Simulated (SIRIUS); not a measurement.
# TiAu (Pm-3m) in SIRIUS: reference runs

Reference runs on TiAu: the cell as given.

All numbers are computed with SIRIUS 7.10.0; they aren't measurements. Logs are shortened: lines on timing, memory, paths and dates and some standing lists are left out, and cuts for length are marked. The log counts tension as positive stress, the text compression.

## (1) The structure

It takes space group Pm-3m (No. 221, cubic). The conventional cell has a = 3.254 Å, b = 3.254 Å, c = 3.254 Å, α = 90.00°, β = 90.00°, γ = 90.00°. Au (site symmetry m-3m) is surrounded by 8 Ti at 2.82 Å. Around Ti (site symmetry m-3m) lie 8 Au at 2.82 Å.

Measurements of this composition are mostly on another form, of space group No. 51.

## (2) Single point, PBEsol

sirius.json

```json
{
  "control": {
    "processing_unit": "cpu",
    "verbosity": 2,
    "num_bands_to_print": 24,
    "print_forces": true,
    "print_stress": true
  },
  "parameters": {
    "electronic_structure_method": "pseudopotential",
    "xc_functionals": ["XC_GGA_X_PBE_SOL", "XC_GGA_C_PBE_SOL"],
    "gk_cutoff": 9.2,
    "pw_cutoff": 18.4,
    "ngridk": [8, 8, 8],
    "shiftk": [0, 0, 0],
    "smearing": "fermi_dirac",
    "smearing_width": 0.0018374661,
    "num_bands": 24,
    "num_mag_dims": 0,
    "num_dft_iter": 100,
    "energy_tol": 1e-08,
    "density_tol": 1e-06
  },
  "iterative_solver": {
    "type": "davidson",
    "min_tolerance": 1e-09,
    "tolerance_scale": [0.1, 0.25]
  },
  "mixer": {
    "type": "anderson",
    "beta": 0.7,
    "max_history": 8
  },
  "settings": {
    "tol_ne": 1e-10,
    "pseudo_grid_cutoff": 6.5
  },
  "unit_cell": {
    "lattice_vectors": [
      [1.0, 0.0, 0.0],
      [0.0, 1.0, 0.0],
      [0.0, 0.0, 1.0]
    ],
    "lattice_vectors_scale": 6.1491688095,
    "atom_coordinate_units": "lattice",
    "atom_types": ["Au", "Ti"],
    "atom_files": {
      "Au": "Au.json",
      "Ti": "Ti.json"
    },
    "atoms": {
      "Au": [
        [0.0, 0.0, 0.0]
      ],
      "Ti": [
        [0.5, 0.5, 0.5]
      ]
    }
  }
}
```

Potentials or basis: PseudoDojo 0.4.1 PBEsol standard (scalar relativistic).

Started as:

```console
$ upf_to_json Au.upf
$ upf_to_json Ti.upf
$ OMP_NUM_THREADS=1 sirius.scf --input=sirius.json --output=out.json --task=0
```

Log:

```text
[info] SIRIUS version : 7.10.0
[info] number of MPI ranks           : 1
[info] MPI grid                      : 1 1
[info] maximum number of OMP threads : 1
[fft] FFT context for density and potential
[fft] =====================================
[fft]   comm size                             : 1
[fft]   plane wave cutoff                     : 18.4
[fft]   grid size                             : 40 40 40   total : 64000
[fft]   grid limits                           : -19 20   -19 20   -19 20
[fft]   number of G-vectors within the cutoff : 12203
[fft]   local number of G-vectors             : 12203
[fft]   number of G-shells                    : 676
[fft] FFT context for coarse grid
[fft] =====================================
[fft]   comm size                             : 1
[fft]   plane wave cutoff                     : 18.4
[fft]   grid size                             : 40 40 40   total : 64000
[fft]   grid limits                           : -19 20   -19 20   -19 20
[fft]   number of G-vectors within the cutoff : 12203
[fft]   local number of G-vectors             : 12203
[fft]   number of G-shells                    : 676
[unit cell] lattice vectors
[unit cell]   a1 :       6.1491688095      0.0000000000      0.0000000000
[unit cell]   a2 :       0.0000000000      6.1491688095      0.0000000000
[unit cell]   a3 :       0.0000000000      0.0000000000      6.1491688095
[unit cell] reciprocal lattice vectors
[unit cell]   b1 :       1.0217942460      0.0000000000      0.0000000000
[unit cell]   b2 :       0.0000000000      1.0217942460      0.0000000000
[unit cell]   b3 :       0.0000000000      0.0000000000      1.0217942460
[unit cell] unit cell volume :       232.51407464 [a.u.^3]
[unit cell] 1/sqrt(omega)    :         0.06558060
[unit cell] MT volume        :         0.00000000 ( 0.00%)
[unit cell] IT volume        :       232.51407464 (100.00%)
[unit cell] number of atom types : 2
[unit cell] type id : 0 symbol : Au mt_radius :  13.390000 num_atoms : 1
[unit cell] type id : 1 symbol : Ti mt_radius :  15.850000 num_atoms : 1
[unit cell] total number of atoms : 2
[unit cell] number of symmetry classes : 2
[unit cell] number of PAW atoms : 0
[unit cell] atom id  type id  class id             position                      vector_field
[unit cell] ------------------------------------------------------------------------------------------
[unit cell]      0        0        0      0.00000   0.00000   0.00000      0.00000   0.00000   0.00000
[unit cell]      1        1        1      0.50000   0.50000   0.50000      0.00000   0.00000   0.00000
[unit cell] atom id         position (Cartesian, a.u.)
[unit cell] ---------------------------------------------
[unit cell]      0       0.000000    0.000000    0.000000
[unit cell]      1       3.074584    3.074584    3.074584
[unit cell] class id : 0 atom id : 0
[unit cell] class id : 1 atom id : 1
[unit cell] minimum bond length:     5.325336
[unit cell] total number of pseudo wave-functions: 20
[sym] space group number   : 221
[sym] international symbol : Pm-3m
[sym] Hall symbol          : -P 4 2 3
[sym] space group transformation matrix :
[sym]   1.0000  0.0000  0.0000
[sym]   0.0000  1.0000  0.0000
[sym]   0.0000  0.0000  1.0000
[... 272 lines left out ...]
[find] iteration : 9, RMS : 7.202061604774e-07, energy difference : -1.385413384014e-08
[find] Hartree energy of density residual : 1.512195908945e-10
[find] | SCF iteration  10 out of 100|
[diagonalize] iterative solver tolerance (occupied, empty): 6.2989e-09 6.2989e-09
[diagonalize] average number of iterations: 3.22857
[find] Total energy                   :    -206.74667489 (Ha),    -413.49334978 (Ry)
[find] Free energy (E-TS)             :    -206.74790125 (Ha),    -413.49580251 (Ry)
[find] band gap (eV)                  :       0.00000000
[find] Efermi                         :       0.63449032
[find] iteration : 10, RMS : 1.752998707540e-07, energy difference : 4.424066446518e-09
[find] Hartree energy of density residual : 5.681311092041e-12
[find] bands are converged : true
[find] iterative solver converged : false
[find] +------------------------------+
[find] | SCF iteration  11 out of 100|
[find] +------------------------------+
[diagonalize] iterative solver tolerance (occupied, empty): 1.57472e-09 1.57472e-09
[diagonalize] average number of iterations: 2.2
[diagonalize] Lowest band energies
[diagonalize] ik:    0   -3.277093   -1.485940   -1.485940   -1.485940   -1.470380   -0.598851   -0.598851   -0.598851    0.313615    0.405057    0.405057    0.473820    0.473820    0.473820    0.643770    0.643770    0.705427    0.705427    0.705427    0.878739    0.878739    0.878739    1.114614    1.169605
[diagonalize] ik:    1   -3.277090   -1.486217   -1.485928   -1.485928   -1.470179   -0.599569   -0.598814   -0.598814    0.323563    0.407941    0.410844    0.471639    0.471639    0.475282    0.638453    0.644724    0.691976    0.691976    0.702680    0.832515    0.905291    0.905291    1.131895    1.167537
[diagonalize] ik:    2   -3.277083   -1.486863   -1.485900   -1.485900   -1.469716   -0.601293   -0.598725   -0.598725    0.350497    0.415435    0.427590    0.466512    0.466512    0.478943    0.625121    0.637053    0.667682    0.667682    0.695945    0.760978    0.967991    0.967991    1.122475    1.161789
[diagonalize] ik:    3   -3.277076   -1.487481   -1.485873   -1.485873   -1.469281   -0.603003   -0.598636   -0.598636    0.381978    0.423879    0.457052    0.461568    0.461568    0.482810    0.591945    0.610899    0.649284    0.649284    0.689041    0.730795    1.046386    1.046386    1.111724    1.155180
[diagonalize] ik:    4   -3.277073   -1.487729   -1.485861   -1.485861   -1.469108   -0.603707   -0.598599   -0.598599    0.395596    0.427738    0.459571    0.459571    0.484479    0.490120    0.545183    0.604665    0.642692    0.642692    0.686123    0.728661    1.106669    1.106669    1.112593    1.152319
[diagonalize] ...
[diagonalize] ik:   30   -3.277044   -1.486773   -1.486773   -1.486258   -1.469427   -0.602731   -0.602731   -0.600384    0.411313    0.433846    0.433846    0.444870    0.512556    0.561816    0.583924    0.583924    0.682615    0.713627    0.782060    0.782060    0.784275    0.899365    0.989412    1.039431
[diagonalize] ik:   31   -3.277043   -1.486667   -1.486614   -1.486614   -1.469354   -0.602067   -0.602067   -0.602029    0.421625    0.430402    0.430402    0.485683    0.485683    0.511463    0.597475    0.597475    0.697596    0.697596    0.764104    0.797505    0.867056    0.867056    0.975433    0.998536
[diagonalize] ik:   32   -3.277040   -1.486772   -1.486605   -1.486601   -1.469329   -0.602700   -0.602033   -0.601978    0.420460    0.427652    0.430086    0.485645    0.493297    0.545670    0.570922    0.593129    0.698109    0.708523    0.761878    0.815796    0.831872    0.923340    0.941305    0.950709
[diagonalize] ik:   33   -3.277038   -1.486741   -1.486741   -1.486590   -1.469293   -0.602653   -0.602653   -0.601968    0.420685    0.427223    0.427223    0.487743    0.513138    0.563985    0.568552    0.568552    0.703955    0.714362    0.743596    0.845358    0.845358    0.903851    0.929027    0.981322
[diagonalize] ik:   34   -3.277035   -1.486727   -1.486727   -1.486727   -1.469238   -0.602621   -0.602621   -0.602621    0.424582    0.424582    0.424582    0.513380    0.513380    0.563190    0.563190    0.563190    0.714668    0.714668    0.718005    0.909963    0.909963    0.909963    0.917465    0.917465
[find] Charges and magnetic moments
[find] --------------------------------------------------------------------------------
[find] total charge          : 31.000000
[find] Energy
[find] --------------------------------------------------------------------------------
[find] valence_eval_sum               :     -14.81179913
[find] <rho|V^{XC}>                   :     -28.26333601
[find] <rho|E^{XC}>                   :     -33.72634641
[find] <mag|B^{XC}>                   :       0.00000000
[find] <rho|V^{H}>                    :      80.46224256
[find] one-electron contribution      :     -67.01070568 (Ha),    -134.02141135 (Ry)
[find] hartree contribution           :      40.23112128
[find] xc contribution                :     -33.72634641
[find] ewald contribution             :    -146.24074287
[find] PAW contribution               :       0.00000000
[find] smearing (-TS)                 :      -0.00122636
[find] SCF correction                 :      -0.00000121
[find] Total energy                   :    -206.74667489 (Ha),    -413.49334978 (Ry)
[find] Free energy (E-TS)             :    -206.74790125 (Ha),    -413.49580251 (Ry)
[find] band gap (eV)                  :       0.00000000
[find] Efermi                         :       0.63449019
[find] iteration : 11, RMS : 1.754722931513e-08, energy difference : 3.668390036182e-10
[find] Hartree energy of density residual : 5.210432530965e-14
[find] bands are converged : true
[find] iterative solver converged : true
[find] converged after 12 SCF iterations!
[find] Charges and magnetic moments
[find] --------------------------------------------------------------------------------
[find] total charge          : 31.000000
[find] Energy
[find] --------------------------------------------------------------------------------
[find] valence_eval_sum               :     -14.81179913
[find] <rho|V^{XC}>                   :     -28.26333601
[find] <rho|E^{XC}>                   :     -33.72634641
[find] <mag|B^{XC}>                   :       0.00000000
[find] <rho|V^{H}>                    :      80.46224256
[find] one-electron contribution      :     -67.01070568 (Ha),    -134.02141135 (Ry)
[find] hartree contribution           :      40.23112128
[find] xc contribution                :     -33.72634641
[find] ewald contribution             :    -146.24074287
[find] PAW contribution               :       0.00000000
[find] smearing (-TS)                 :      -0.00122636
[find] SCF correction                 :      -0.00000121
[find] Total energy                   :    -206.74667489 (Ha),    -413.49334978 (Ry)
[find] Free energy (E-TS)             :    -206.74790125 (Ha),    -413.49580251 (Ry)
[find] band gap (eV)                  :       0.00000000
[find] Efermi                         :       0.63449019
[ground_state] === stress tensor components [kbar] ===
[ground_state] === stress_kin ===
[ground_state] -55397.598356    0.000000    0.000000
[ground_state]     0.000000-55397.598356    0.000000
[ground_state]     0.000000    0.000000-55397.598356
[ground_state] === stress_har ===
[ground_state] -16968.726156    0.000000    0.000000
[ground_state]     0.000000-16968.726156    0.000000
[ground_state]     0.000000    0.000000-16968.726156
[ground_state] === stress_ewald ===
[ground_state] 61681.579820    0.000000    0.000000
[ground_state]     0.00000061681.579820    0.000000
[ground_state]     0.000000    0.00000061681.579820
[ground_state] === stress_vloc ===
[ground_state]  8657.175864    0.000000    0.000000
[ground_state]     0.000000 8657.175864    0.000000
[ground_state]     0.000000    0.000000 8657.175864
[ground_state] === stress_xc ===
[ground_state] -6763.212693    0.000000   -0.000000
[ground_state]     0.000000-6763.212693    0.000000
[ground_state]    -0.000000    0.000000-6763.212693
[ground_state] === stress_core ===
[ground_state] 17677.353462    0.000000    0.000000
[ground_state]     0.00000017677.353462    0.000000
[ground_state]     0.000000    0.00000017677.353462
[ground_state] === stress_nonloc ===
[ground_state] -8835.332621    0.000000   -0.000000
[ground_state]     0.000000-8835.332621   -0.000000
[ground_state]    -0.000000   -0.000000-8835.332621
[ground_state] === stress_us_nl ===
[ground_state] -8835.332621    0.000000   -0.000000
[ground_state]     0.000000-8835.332621   -0.000000
[ground_state]    -0.000000   -0.000000-8835.332621
[ground_state] === stress_total ===
[ground_state]    51.239321    0.000000    0.000000
[ground_state]     0.000000   51.239321    0.000000
[ground_state]     0.000000    0.000000   51.239321
[ground_state] ==== total Forces in Ha/bohr =====
[ground_state] atom:    0, force:       0.0000000      0.0000000      0.0000000
[... 14 lines left out ...]
[ground_state] atom:    0, force:       0.0000000      0.0000000      0.0000000
[ground_state] atom:    1, force:       0.0000000      0.0000000      0.0000000
[~DFT_ground_state] local op. applied: 23099
[~DFT_ground_state] evp. work count: 3909.42
[~DFT_ground_state] number of iterative solver steps: 1228
```

It took 52 s on 1 thread of Arm Neoverse V2, shared host; peak memory 0.41 GiB.

Results:

```yaml
Free_energy: -5625.8970 eV
Pressure: -5.1 GPa
Band_gap_on_the_k_mesh: none (metal or under the smearing width)
```

Spin-orbit coupling is left out, which matters for the levels of Au.
